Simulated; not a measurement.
**TaF3: all-electron results**

```
Ta F
1.0
     3.90120    0.00000    0.00000
     0.00000    3.90120    0.00000
     0.00000    0.00000    3.90120
Ta F
1 3
Direct
  0.00000 0.00000 0.00000
  0.50000 0.00000 0.00000
  0.00000 0.50000 0.00000
  0.00000 0.00000 0.50000
```

Atom numbers follow the list: Ta1, F2, F3, F4.

The conventional cell has a = 3.901 Å, b = 3.901 Å, c = 3.901 Å, α = 90.00°, β = 90.00°, γ = 90.00°. Ta (atom 1) is surrounded by 6 F at 1.95 Å. Around F (atom 2) lie 2 Ta at 1.95 Å.

The geometry is COD entry 2311073, unchecked; take it as a test cell.

Spin–orbit coupling is left out, though it moves levels of the heavy atoms by tenths of an eV or more.

Methods: DFT, PBE, all-electron LAPW, scalar-relativistic; DFT, PBE, PAW with the program's default frozen-core files, scalar-relativistic.

For LAPW: a Γ-centred 7×7×7 k mesh, Fermi–Dirac smearing of 0.03 eV, basis error target 1 meV/atom, no spin polarisation. PAW takes a cutoff of 420 eV at this cell. The runs share mesh, smearing and spin set-up. Values come from LAPW unless marked.

```yaml
Band_gap: "none: bands cross the Fermi level, a metal"
Volume_per_atom: 14.84 Å³
```

Question: Predict this quantity. Density of states at the Fermi level (0.2 eV bin).

Answer: 2.76 states/eV per cell.

Question: Pressure at this cell: what does the calculation give?

Answer: 25.7 GPa.

Question: Löwdin charges (with 0.10 e of the cell spilling out of the atomic basis, so their sizes and signs hang on that basis): what does the calculation give?

Answer: Ta1 1.18, F2 -0.36 e.

Question: Bader charges (from the PAW run): what does the calculation give?

Answer: Ta1 +2.26, F2 -0.75 e.

Time and hardware: of two timed runs behind this (inputs of 4 atoms), the shorter needed 45 s of wall time and the longer 93 s, on one thread of Arm Neoverse V1. Launch command: `dft run input.yaml --threads 1 --pin off --max-ram 4096MiB --backend cpu --events-out ev --progress --plain --runs-dir out`. The hosts were shared with other jobs. The program was a development build.
